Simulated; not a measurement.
A relaxation computed with an electronic-structure code, from input to last step.

```yaml
crystal:
  lattice:
    - [4.71800397, 0.0, 0.0]
    - [0.0, 4.71800397, 0.0]
    - [0.0, 0.0, 4.71800397]
  atoms:
    - { symbol: Si, position: [0.1581130176, 0.3418869824, 0.6581130176] }
    - { symbol: Si, position: [0.3418869824, 0.6581130176, 0.1581130176] }
    - { symbol: Si, position: [0.6581130176, 0.1581130176, 0.3418869824] }
    - { symbol: Si, position: [0.8418869824, 0.8418869824, 0.8418869824] }
    - { symbol: Rh, position: [0.8477322097, 0.6522677903, 0.3477322097] }
    - { symbol: Rh, position: [0.6522677903, 0.3477322097, 0.8477322097] }
    - { symbol: Rh, position: [0.3477322097, 0.8477322097, 0.6522677903] }
    - { symbol: Rh, position: [0.1522677903, 0.1522677903, 0.1522677903] }
basis:
  ecutwfc: 420
kpoints:
  mp_grid: { grid: [8, 8, 8] }
hamiltonian:
  xc: pbesol
scf:
  occupations: { method: gaussian, width: 0.1 }
output:
  forces: true
  stress: true
  eigenvalues: true
relax:
  adjacent_minimum: "off"
  f_tol: 0.005
  max_steps: 50
  cell: { stress_tol: 0.05 }
```

```bash
dft run input.yaml --threads 2 --pin off --max-ram 5120MiB --backend cpu --events-out ev --progress --plain --runs-dir out
```

Level of theory: DFT PBEsol, scalar-relativistic, plane waves, PAW.

Of 6 frames 6 are shown, positions in Å and forces in eV/Å; the SCF threshold varies from step to step. Steps run on the plane waves of an earlier cell, with a Pulay correction in the pressure. The basis is chosen afresh for the last frame, the zero of the energies, and at times for earlier ones too; energy and pressure step there, also at an unchanged geometry.

```xyz
8
Lattice="4.7180 0.0000 0.0000 0.0000 4.7180 0.0000 0.0000 0.0000 4.7180" Properties=species:S:1:pos:R:3:forces:R:3 pbc="T T T" step=1 free_energy_over_end_meV_per_atom=8.14 pressure_GPa=-6.76
Si    0.7460    1.6130    3.1050    0.0179   -0.0179    0.0179
Si    1.6130    3.1050    0.7460   -0.0179    0.0179    0.0179
Si    3.1050    0.7460    1.6130    0.0179    0.0179   -0.0179
Si    3.9720    3.9720    3.9720   -0.0179   -0.0179   -0.0179
Rh    3.9996    3.0774    1.6406    0.0151   -0.0151    0.0151
Rh    3.0774    1.6406    3.9996   -0.0151    0.0151    0.0151
Rh    1.6406    3.9996    3.0774    0.0151    0.0151   -0.0151
Rh    0.7184    0.7184    0.7184   -0.0151   -0.0151   -0.0151
8
Lattice="4.6626 0.0000 0.0000 0.0000 4.6626 0.0000 0.0000 0.0000 4.6626" Properties=species:S:1:pos:R:3:forces:R:3 pbc="T T T" step=2 free_energy_over_end_meV_per_atom=0.24 pressure_GPa=1.64
Si    0.7357    1.5956    3.0670   -0.0037    0.0037   -0.0037
Si    1.5956    3.0670    0.7357    0.0037   -0.0037   -0.0037
Si    3.0670    0.7357    1.5956   -0.0037   -0.0037    0.0037
Si    3.9269    3.9269    3.9269    0.0037    0.0037    0.0037
Rh    3.9532    3.0407    1.6219   -0.0147    0.0147   -0.0147
Rh    3.0407    1.6219    3.9532    0.0147   -0.0147   -0.0147
Rh    1.6219    3.9532    3.0407   -0.0147   -0.0147    0.0147
Rh    0.7094    0.7094    0.7094    0.0147    0.0147    0.0147
8
Lattice="4.6732 0.0000 0.0000 0.0000 4.6732 0.0000 0.0000 0.0000 4.6732" Properties=species:S:1:pos:R:3:forces:R:3 pbc="T T T" step=3 free_energy_over_end_meV_per_atom=-0.14 pressure_GPa=-0.09
Si    0.7377    1.5989    3.0743   -0.0004    0.0004   -0.0004
Si    1.5989    3.0743    0.7377    0.0004   -0.0004   -0.0004
Si    3.0743    0.7377    1.5989   -0.0004   -0.0004    0.0004
Si    3.9355    3.9355    3.9355    0.0004    0.0004    0.0004
Rh    3.9616    3.0482    1.6250   -0.0066    0.0066   -0.0066
Rh    3.0482    1.6250    3.9616    0.0066   -0.0066   -0.0066
Rh    1.6250    3.9616    3.0482   -0.0066   -0.0066    0.0066
Rh    0.7116    0.7116    0.7116    0.0066    0.0066    0.0066
8
Lattice="4.6731 0.0000 0.0000 0.0000 4.6731 0.0000 0.0000 0.0000 4.6731" Properties=species:S:1:pos:R:3:forces:R:3 pbc="T T T" step=4 free_energy_over_end_meV_per_atom=-0.15 pressure_GPa=-0.08
Si    0.7377    1.5988    3.0743   -0.0007    0.0007   -0.0007
Si    1.5988    3.0743    0.7377    0.0007   -0.0007   -0.0007
Si    3.0743    0.7377    1.5988   -0.0007   -0.0007    0.0007
Si    3.9353    3.9353    3.9353    0.0007    0.0007    0.0007
Rh    3.9611    3.0485    1.6245   -0.0044    0.0044   -0.0044
Rh    3.0485    1.6245    3.9611    0.0044   -0.0044   -0.0044
Rh    1.6245    3.9611    3.0485   -0.0044   -0.0044    0.0044
Rh    0.7120    0.7120    0.7120    0.0044    0.0044    0.0044
8
Lattice="4.6725 0.0000 0.0000 0.0000 4.6725 0.0000 0.0000 0.0000 4.6725" Properties=species:S:1:pos:R:3:forces:R:3 pbc="T T T" step=5 free_energy_over_end_meV_per_atom=-0.15 pressure_GPa=0.00
Si    0.7375    1.5987    3.0738    0.0008   -0.0008    0.0008
Si    1.5987    3.0738    0.7375   -0.0008    0.0008    0.0008
Si    3.0738    0.7375    1.5987    0.0008    0.0008   -0.0008
Si    3.9350    3.9350    3.9350   -0.0008   -0.0008   -0.0008
Rh    3.9597    3.0491    1.6234    0.0000    0.0000    0.0000
Rh    3.0491    1.6234    3.9597    0.0000    0.0000    0.0000
Rh    1.6234    3.9597    3.0491    0.0000    0.0000    0.0000
Rh    0.7128    0.7128    0.7128    0.0000    0.0000    0.0000
8
Lattice="4.6725 0.0000 0.0000 0.0000 4.6725 0.0000 0.0000 0.0000 4.6725" Properties=species:S:1:pos:R:3:forces:R:3 pbc="T T T" step=6 free_energy_over_end_meV_per_atom=0.00 pressure_GPa=0.00
Si    0.7375    1.5987    3.0738    0.0008   -0.0008    0.0008
Si    1.5987    3.0738    0.7375   -0.0008    0.0008    0.0008
Si    3.0738    0.7375    1.5987    0.0008    0.0008   -0.0008
Si    3.9350    3.9350    3.9350   -0.0008   -0.0008   -0.0008
Rh    3.9597    3.0491    1.6234    0.0000    0.0000    0.0000
Rh    3.0491    1.6234    3.9597    0.0000    0.0000    0.0000
Rh    1.6234    3.9597    3.0491    0.0000    0.0000    0.0000
Rh    0.7128    0.7128    0.7128    0.0000    0.0000    0.0000
```

Time: 59 s on 2 threads of Arm Neoverse V2 (shared host), peak memory 0.46 GiB.